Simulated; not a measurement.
## AlH2PbO2F3: field gradients at two levels of theory

Cell: a computed structure from the Materials Project (it need not be an observed phase), taken as it stands.

Space group P-1 (No. 2); a = 5.0816, b = 6.3966, c = 6.9234 Å, α = 74.52°, β = 89.61°, γ = 72.38°.

```csv
site,Wyckoff,site symmetry,x,y,z
Al,2i,1,0.8382,0.1853,0.3260
H3,2i,1,0.2661,0.1857,0.5231
H5,2i,1,0.2684,0.1442,0.1379
Pb,2i,1,0.2044,0.6890,0.1934
O9,2i,1,0.0991,0.1362,0.5473
O11,2i,1,0.0957,0.1031,0.1370
F13,2i,1,0.5712,0.2060,0.1369
F15,2i,1,0.5553,0.2602,0.4887
F17,2i,1,0.8120,0.4856,0.2285
```

One atom of each set is listed.

First run. Method: Kohn–Sham DFT, PBE, plane waves and PAW, scalar-relativistic, 420 eV cutoff, Γ-centred 5×4×4 k-points, Fermi–Dirac smearing 0.02 eV.

```csv
site,V_zz (10²¹ V/m²),η
Al,0.42,0.47
H3,3.25,0.03
H5,3.32,0.03
Pb,-17.10,0.99
O9,9.27,0.28
O11,8.95,0.17
F13,5.54,0.71
F15,5.77,0.65
F17,6.44,0.58
```

Second run. The same atoms and settings, except that the functional is r2SCAN and the cutoff is 500 eV.

(1) Given the first result, estimate the second.

Results:

(1) 

```json
{"site": "Al", "V_zz": "0.41", "η": "0.47", "change of V_zz": "-0.01"}
{"site": "H3", "V_zz": "3.16", "η": "0.04", "change of V_zz": "-0.09"}
{"site": "H5", "V_zz": "3.24", "η": "0.03", "change of V_zz": "-0.08"}
{"site": "Pb", "V_zz": "-17.56", "η": "0.92", "change of V_zz": "-0.46"}
{"site": "O9", "V_zz": "9.61", "η": "0.28", "change of V_zz": "+0.34"}
{"site": "O11", "V_zz": "9.33", "η": "0.17", "change of V_zz": "+0.38"}
{"site": "F13", "V_zz": "5.46", "η": "0.64", "change of V_zz": "-0.08"}
{"site": "F15", "V_zz": "5.75", "η": "0.60", "change of V_zz": "-0.02"}
{"site": "F17", "V_zz": "6.37", "η": "0.52", "change of V_zz": "-0.07"}
```

The largest change of V_zz is on Pb, from -17.10 to -17.56. In per cent, |V_zz| changes by -3 on H, +3 on Pb, +4 on O, -1 to 0 on F (all sites that start above 0.5).

Spin–orbit coupling is left out, which by the program's warning shifts gradients at and beside heavy atoms such as Pb by some per cent, and by up to a factor of two.
For the second run: At this cell the principal stresses reach 5 GPa in size with r2SCAN, which can matter for small gradients. The largest force is 0.6 eV/Å, so the atoms aren't at the calculated equilibrium and relaxing them would move these values. With these PAW files V_zz is typically within 2 to 3 % of all-electron values, but misses above 10 % occur on Al.

Cost: of two timed runs behind this (inputs of 18 atoms), the shorter took 64 s of wall time and the longer 2 min, on one thread of Arm Neoverse V1. Launch command: `dft run input.yaml --threads 1 --pin off --max-ram 2560MiB --backend cpu --events-out ev --progress --plain --runs-dir out`. The hosts were shared with other jobs. The program was a development build.
